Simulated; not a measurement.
Pb3GeO5 (Cmm2) from a database structure, relaxed with r2SCAN+rVV10. It is orthorhombic, Cmm2 (No. 35); a = 7.430 Å, b = 7.553 Å, c = 5.439 Å in the conventional setting, 16.96 Å³ an atom. Around Ge lie 4 O at 1.75–1.76 Å; around Pb lie 5 O at 2.28–2.59 Å; around Pb lie 6 O at 2.55–2.67 Å; around O lie 1 Ge at 1.76 Å and 3 Pb at 2.53–2.56 Å; around O lie 1 Ge at 1.75 Å and 3 Pb at 2.55–2.59 Å; around O lie 5 Pb at 2.28–2.67 Å.

```yaml
crystal:
  lattice:
    - [3.71477, -3.77667, 0.00000]
    - [3.71477, 3.77667, 0.00000]
    - [0.00000, 0.00000, 5.43905]
  atoms:
    - { symbol: Ge, position: [0.00000, 0.00000, 0.48281] }
    - { symbol: Pb, position: [0.50000, 0.50000, 0.45303] }
    - { symbol: Pb, position: [0.50000, 0.00000, 0.97795] }
    - { symbol: Pb, position: [0.00000, 0.50000, 0.97795] }
    - { symbol: O, position: [0.81314, 0.18686, 0.28990] }
    - { symbol: O, position: [0.80895, 0.80895, 0.67238] }
    - { symbol: O, position: [0.19105, 0.19105, 0.67238] }
    - { symbol: O, position: [0.18686, 0.81314, 0.28990] }
    - { symbol: O, position: [0.50000, 0.50000, 0.03363] }
```

4 runs of the program on this cell differ in the functional (and in the settings that go with it). Levels are in eV from each run's valence top; v1 is the last filled band, c1 the first empty one.

Run A, mean stress +1.3 GPa (compression positive):
```tsv
point	v4	v3	v2	v1	c1	c2
Γ	-2.43	-2.16	-1.54	-1.10	4.26	4.42
Y	-1.84	-1.71	-0.12	-0.05	3.35	4.66
C₀	-1.84	-1.71	-0.12	-0.05	3.35	4.67
Z	-1.89	-1.37	-0.71	-0.28	4.03	4.88
A₀	-2.79	-0.62	-0.51	-0.28	3.27	4.55
T	-2.79	-0.61	-0.52	-0.28	3.27	4.55
```

Run B, mean stress +5.1 GPa (compression positive):
```tsv
point	v4	v3	v2	v1	c1	c2
Γ	-2.02	-1.75	-1.34	-0.97	2.67	2.80
Y	-1.48	-1.35	-0.15	0.00	1.80	3.05
C₀	-1.48	-1.35	-0.15	0.00	1.80	3.05
Z	-1.50	-1.18	-0.56	-0.24	2.39	3.24
A₀	-2.25	-0.57	-0.46	-0.18	1.71	2.93
T	-2.26	-0.57	-0.47	-0.18	1.71	2.93
```

Run C, mean stress +1.2 GPa (compression positive):
```tsv
point	v4	v3	v2	v1	c1	c2
Γ	-2.11	-1.82	-1.41	-1.01	2.94	3.08
Y	-1.59	-1.45	-0.14	0.00	2.07	3.40
C₀	-1.59	-1.45	-0.14	0.00	2.07	3.40
Z	-1.59	-1.26	-0.62	-0.24	2.69	3.52
A₀	-2.40	-0.57	-0.46	-0.18	2.08	3.19
T	-2.40	-0.56	-0.46	-0.18	2.08	3.19
```

Run D, mean stress +1.3 GPa (compression positive):
```tsv
point	v4	v3	v2	v1	c1	c2
Γ	-2.39	-2.12	-1.52	-1.07	3.56	3.71
Y	-1.81	-1.68	-0.12	-0.05	2.66	3.97
C₀	-1.81	-1.68	-0.13	-0.05	2.66	3.98
Z	-1.86	-1.36	-0.70	-0.27	3.34	4.17
A₀	-2.75	-0.61	-0.51	-0.27	2.61	3.84
T	-2.75	-0.61	-0.51	-0.27	2.61	3.84
```

Q: Match the runs to PBE, r2SCAN, HSE06, PBE0.

A: A is PBE0, B is PBE, C is r2SCAN, D is HSE06. In order of the gap: PBE 1.71, r2SCAN 2.07, HSE06 2.61, PBE0 3.27 eV.

No spin polarisation and no zero-point or thermal motion.

Spin-orbit coupling is left out; in compounds of Pb, Bi, Tl or Hg it can lower a gap by up to about 1 eV, split its edges or invert the bands.

The program warns that its thresholds are loose for a hybrid's stress.

The meshes of the hybrids are coarse, so their gaps aren't converged to the digits shown.

Cost: 6 timed runs behind this (inputs of 9 atoms) took 45 s to 9.1 min of wall time each (median 2.5 min), on 4 threads of Intel Xeon at 2.5 GHz (Skylake/Cascade Lake). Of these: PBE band structure, 45 s; r2SCAN single point, 48 s; r2SCAN+rVV10 relaxation, 3.6 min; HSE06 single point, 9 min; PBE0 single point, 9.1 min. Launch command: `dft run input.yaml --threads 4 --pin off --max-ram 6451MiB --backend cpu --events-out ev --progress --plain --runs-dir out`. Each time covers all that its run computed. The hosts were shared, so the times are rough. The program was a development build.
